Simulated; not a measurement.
# CsCdBr3 from CsBr and CdBr2: a reaction energy

Computed with an electronic-structure code, Python API.

At the Python prompt:
```pycon
>>> from collections import Counter
>>> import dft as az
>>> import numpy as np
>>> from pymatgen.analysis.reaction_calculator import ComputedReaction
>>> from pymatgen.entries.computed_entries import ComputedEntry
>>> PHASES = {
...     "CsCdBr3 P6_3/mmc": (
...         [[7.861, 0.0, 0.0], [-3.9305, 6.807826, 0.0], [0.0, 0.0, 6.726]],
...         [
...             ("Cs", [2 / 3, 1 / 3, 0.25]),
...             ("Cs", [1 / 3, 2 / 3, 0.75]),
...             ("Cd", [0.0, 0.0, 0.0]),
...             ("Cd", [0.0, 0.0, 0.5]),
...             ("Br", [0.1667, 0.8333, 0.25]),
...             ("Br", [0.3334, 0.1667, 0.75]),
...             ("Br", [0.1667, 0.3334, 0.25]),
...             ("Br", [0.8333, 0.1667, 0.75]),
...             ("Br", [0.6666, 0.8333, 0.25]),
...             ("Br", [0.8333, 0.6666, 0.75]),
...         ],
...     ),
...     "CsBr Pm-3m": (
...         [[4.286, 0.0, 0.0], [0.0, 4.286, 0.0], [0.0, 0.0, 4.286]],
...         [
...             ("Cs", [0.0, 0.0, 0.0]),
...             ("Br", [0.5, 0.5, 0.5]),
...         ],
...     ),
...     "CdBr2 P6_3mc": (
...         [[3.985, 0.0, 0.0], [-1.9925, 3.451111, 0.0], [0.0, 0.0, 12.561]],
...         [
...             ("Cd", [1 / 3, 2 / 3, 0.375]),
...             ("Cd", [2 / 3, 1 / 3, 0.875]),
...             ("Br", [1 / 3, 2 / 3, 0.0]),
...             ("Br", [2 / 3, 1 / 3, 0.5]),
...             ("Br", [0.0, 0.0, 0.25]),
...             ("Br", [0.0, 0.0, 0.75]),
...         ],
...     ),
... }
>>> def build(vectors, sites):
...     crystal = az.Crystal(lattice=az.Lattice.of(vectors))
...     for symbol, position in sites:
...         crystal = crystal.atom(symbol, position)
...     return crystal
...
>>> def ground_state(name, crystal):
...     calc = (
...         crystal.calculation()
...         .basis(21 * az.Ha)
...         .functional("pbesol")
...         .kpoints(spacing=0.44)
...         .occupations("fixed")
...         .stress()
...     )
...     return calc.run(threads=1, backend="cpu")
...
>>> def counts(outcome):
...     return Counter(site.symbol for site in outcome.lattice.sites)
...
>>> def volume_per_atom(outcome):
...     return abs(np.linalg.det(outcome.lattice.cell_ang)) / len(outcome.lattice.sites)
...
>>> phases = {name: build(*cell) for name, cell in PHASES.items()}
>>> done = {}
>>> for name, crystal in phases.items():
...     done[name] = ground_state(name, crystal)
...     print(f"{name}: {done[name].report['free_energy_ev']:.4f} eV, {len(done[name].lattice.sites)} atoms")
...
CsCdBr3 P6_3/mmc: -43971.1194 eV, 10 atoms
CsBr Pm-3m: -8325.8275 eV, 2 atoms
CdBr2 P6_3mc: -27319.1468 eV, 6 atoms
>>> entry = {name: ComputedEntry(dict(counts(o)), o.report["free_energy_ev"]) for name, o in done.items()}
>>> reaction = ComputedReaction([entry["CsBr Pm-3m"], entry["CdBr2 P6_3mc"]], [entry["CsCdBr3 P6_3/mmc"]])
>>> reaction.normalize_to(entry["CsCdBr3 P6_3/mmc"].composition.reduced_composition)
>>> print(reaction)
CsBr + CdBr2 -> CsCdBr3
>>> print("energy per formula unit of the product:", round(reaction.calculated_reaction_energy, 4), "eV")
energy per formula unit of the product: -0.1588 eV
>>> for name, o in done.items():
...     print(f"  {name:18s} {volume_per_atom(o):7.3f} A^3/atom")
...
  CsCdBr3 P6_3/mmc    35.995 A^3/atom
  CsBr Pm-3m          39.366 A^3/atom
  CdBr2 P6_3mc        28.791 A^3/atom
```

Caveats:
- Absolute energies stand on the zero of these potentials, so only differences at equal settings mean something.
- Of the deposited cell: the entry's cell lengths or inner coordinates differ somewhat from later room-temperature determinations.
- The cells come from databases of deposited and of computed structures, and not all need be stable phases.
- The reactants and the product are the structures named, not necessarily the lowest of each compound, so sign and change of volume hang on that choice. A semilocal functional's error on such energies is often 0.05 to 0.1 eV an atom, and 0.1 to 0.3 eV against gases such as O2 or F2.
- Run time: 22 s on 1 thread of Arm Neoverse V1 (shared host), peak memory 0.91 GiB.

(Lines on the test bed's own set-up are left out of the output.)
